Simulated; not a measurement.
# CdSnF6: settings compared

Input:

```yaml
crystal:
  lattice:
    - [5.42458, 0.0, 0.0]
    - [-2.71229, 4.697828, 0.0]
    - [0.0, -3.131882, 4.872354]
  atoms:
    - { symbol: F, position: [0.421, 0.23, 0.249] }
    - { symbol: F, position: [0.019, 0.44, 0.249] }
    - { symbol: F, position: [0.809, 0.828, 0.249] }
    - { symbol: F, position: [0.579, 0.77, 0.751] }
    - { symbol: F, position: [0.981, 0.56, 0.751] }
    - { symbol: F, position: [0.191, 0.172, 0.751] }
    - { symbol: Cd, position: [0.5, 0.0, 0.5] }
    - { symbol: Sn, position: [0.0, 0.0, 0.0] }
  symmetry: { tolerance: 0.0003 }
kpoints:
  mp_grid: { grid: [5, 5, 5], shift: [0, 0, 0] }
magnetization:
  spin_polarized: false
scf:
  occupations: { method: fermi_dirac }
hamiltonian:
  pseudopotentials: { kind: paw }
  xc: lda
basis:
  ecutwfc: 420
output:
  forces: true
  stress: true
  eigenvalues: true
  write_density: true
  write_potential: true
  elf: true
  volumetric_format: npy
```

The command:

```bash
dft run input.yaml --threads 1 --pin off --max-ram 2560MiB --backend cpu --events-out ev --progress --plain --runs-dir out
```

Origin of the cell: a database entry, scaled a little.

The smearing width isn't typed, so it takes its default of 0.1 eV.

Output of this run (shortened):

```
SCF iter   1: F=—  HF=-18760.153188 eV  Δρ=2.17e-2  dr2=4.39e-1  defer=20
SCF iter   2: F=—  HF=-18760.033999 eV  Δρ=5.98e-3  dr2=1.54e-2  defer=59
SCF iter   3: F=—  HF=-18760.029570 eV  Δρ=2.11e-3  dr2=3.49e-3  defer=59
SCF iter   4: F=—  HF=-18760.028692 eV  Δρ=6.82e-4  dr2=4.46e-4  defer=59
SCF iter   5: F=—  HF=-18760.028603 eV  Δρ=1.19e-4  dr2=1.87e-5  defer=59
SCF iter   6: F=—  HF=-18760.028600 eV  Δρ=3.38e-5  dr2=1.20e-6  defer=59
SCF iter   7: F=-18760.028601 eV  HF=-18760.028601 eV  Δρ=5.74e-6  dr2=3.69e-8
SCF 1 converged in 7 iterations: F = -18760.028601 eV  dr2 = 3.69e-8
SCF converged after 7 iterations
Free energy (F): -18760.028601 eV
Harris-Foulkes:  -18760.028601 eV  (|F-HF|=3.04e-8)
Internal energy: -18760.028600 eV  (E = F + TS)
E sigma→0 (E₀):  -18760.028601 eV
Entropy (-TS):   -0.000001 eV (-0.000 meV/atom)
Fermi energy:    2.956174 eV
--- Per-component energies (eV) ---
  E_band       = -970.334242
  E_kinetic    = 1906.404071
  E_local      = -8355.305156  (includes V_loc(G=0)·N_el)
  E_nonlocal   = 471.681809
  E_hartree    = 3617.351637
  E_xc         = -1009.146452
  E_vxc        = -909.540831  (∫ρ·V_xc dr)
  E_paw        = -9078.969001  (= ΣΔE_a)
  E_vpaw       = -1318.300209  (= ΣTr[D̂ρ^β])
  E_aug_tail   = 0.012012  (compensation charges beyond the density's cutoff)
  E_ewald      = -6313.928497
  E_core_change = 1.870977  (= ΣΔE_core)
  E_smearing   = -0.000001  (= −TS)
  Σ components = -18760.028601   (vs F -18760.028601, Δ=0.00e0)
--- Forces (eV/Å), atoms counted from 1 ---
  atom   1  F     -0.839343    -1.123925    -0.632996
  atom   2  F      1.393019    -0.164930    -0.632996
  atom   3  F     -0.553676     1.288855    -0.632997
  atom   4  F      0.839343     1.123925     0.632996
  atom   5  F     -1.393019     0.164930     0.632996
  atom   6  F      0.553676    -1.288855     0.632997
  atom   7  Cd     0.000000     0.000000     0.000000
  atom   8  Sn     0.000000     0.000000     0.000000
  max |Σ_I F_I| component: 2.22e-16 eV/Å
--- Stress (GPa, compression-positive) ---
      -16.924883      -0.000001       0.000000
        0.000001     -16.924883       0.000001
       -0.000000       0.000001     -13.568949
  P = ⅓ Tr σ = -15.8062 GPa (-158.062 kbar)
```

The same input was run again with these changes:

1. `scf.mixing.algorithm` default → msr1; `scf.mixing.beta` default → 0.1; `scf.occupations.method` fermi_dirac → gaussian; `scf.occupations.width` default → 0.1
2. `scf.lower_state_search` default → light; `scf.n_extra_bands` default → 1
3. `basis.ecutwfc` 420 → "500 eV"
4. `scf.eigensolver.kind` default → davidson

```json
{"run": "base", "end": "converged", "SCF iterations": "7", "P (GPa)": "-15.81", "max force component (eV/Å)": "1.393", "moment (μB)": "–", "ΔE(σ→0) (meV/atom)": "0"}
{"run": "1", "end": "converged", "SCF iterations": "8", "P (GPa)": "-15.81", "max force component (eV/Å)": "1.393", "moment (μB)": "–", "ΔE(σ→0) (meV/atom)": "0.00"}
{"run": "2", "end": "converged", "SCF iterations": "8", "P (GPa)": "-15.81", "max force component (eV/Å)": "1.393", "moment (μB)": "–", "ΔE(σ→0) (meV/atom)": "0.00"}
{"run": "3", "end": "converged", "SCF iterations": "7", "P (GPa)": "-15.79", "max force component (eV/Å)": "1.392", "moment (μB)": "–", "ΔE(σ→0) (meV/atom)": "-6.89"}
{"run": "4", "end": "converged", "SCF iterations": "8", "P (GPa)": "-15.81", "max force component (eV/Å)": "1.393", "moment (μB)": "–", "ΔE(σ→0) (meV/atom)": "0.00"}
```

Energies are compared only where functional, datasets, charge and starting cell are the same.

Time of the base run: 7.7 s on 1 thread of Arm Neoverse V2, with other jobs on the host, peak memory 0.41 GiB, from the program's own first density.
